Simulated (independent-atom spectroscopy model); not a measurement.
Peak areas are calculated for a homogeneous solid (computed cross sections, dipole angular factors, TPP-2M paths, tabulated binding energies of the elements, no chemical shifts). The TPP-2M gap parameter is set to 0, which shortens the paths if the solid is an insulator. At this photon energy non-dipole terms are ignored and TPP-2M is extrapolated. Listed are full shells bound by more than 14 eV, with kinetic energy above 150 eV and area above 1 % of the strongest (a doublet is listed only if both partners pass the cuts on binding and kinetic energy, and then whole if its stronger partner passes 1 %); Auger lines and the 2s levels of N, O and F are left out, and shallow levels are bands in real solids. Conditions: photon energy 2984.3 eV, 54.7° between source and analyser; density 6.312 g/cm³.

Q: Every element of the compound shows at least one peak. Which elements are present, and in what ratio?

| binding energy (eV) | relative intensity |
| --- | --- |
| 29.2 | 2.0 |
| 29.8 | 1.4 |
| 58.3 | 18.8 |
| 63.7 | 10.1 |
| 88.6 | 9.1 |
| 91.4 | 4.8 |
| 97.0 | 10.7 |
| 120.8 | 12.1 |
| 124.9 | 6.4 |
| 139.8 | 7.8 |
| 180.1 | 9.3 |
| 368.3 | 65.0 |
| 374.0 | 45.5 |
| 532.0 | 42.0 |
| 573.0 | 100.0 |
| 603.8 | 52.5 |
| 719.0 | 44.6 |
| 1021.8 | 59.2 |
| 1044.9 | 31.0 |
| 1196.2 | 34.8 |
| 1217.0 | 72.0 |
| 1248.1 | 37.7 |
| 1414.6 | 36.1 |

In this model the signal per atom, relative to the largest, is 1.00 for the peak at 1217.0, 0.694 for the peak at 573.0, 0.822 for the peak at 1021.8, 0.146 for the peak at 532.0.

A: ZnAg₂GeO₄. Assignments: 29.2 Ge 3d5/2, 29.8 Ge 3d3/2, 58.3 Ag 4p3/2, 63.7 Ag 4p1/2, 88.6 Zn 3p3/2, 91.4 Zn 3p1/2, 97.0 Ag 4s, 120.8 Ge 3p3/2, 124.9 Ge 3p1/2, 139.8 Zn 3s, 180.1 Ge 3s, 368.3 Ag 3d5/2, 374.0 Ag 3d3/2, 532.0 O 1s, 573.0 Ag 3p3/2, 603.8 Ag 3p1/2, 719.0 Ag 3s, 1021.8 Zn 2p3/2, 1044.9 Zn 2p1/2, 1196.2 Zn 2s, 1217.0 Ge 2p3/2, 1248.1 Ge 2p1/2, 1414.6 Ge 2s. Intensity over signal per atom gives Ge 72.0/1.00 ≈ 72, Ag 100.0/0.694 ≈ 140, Zn 59.2/0.822 ≈ 72, O 42.0/0.146 ≈ 290, in the ratio 1 : 2 : 1 : 4.
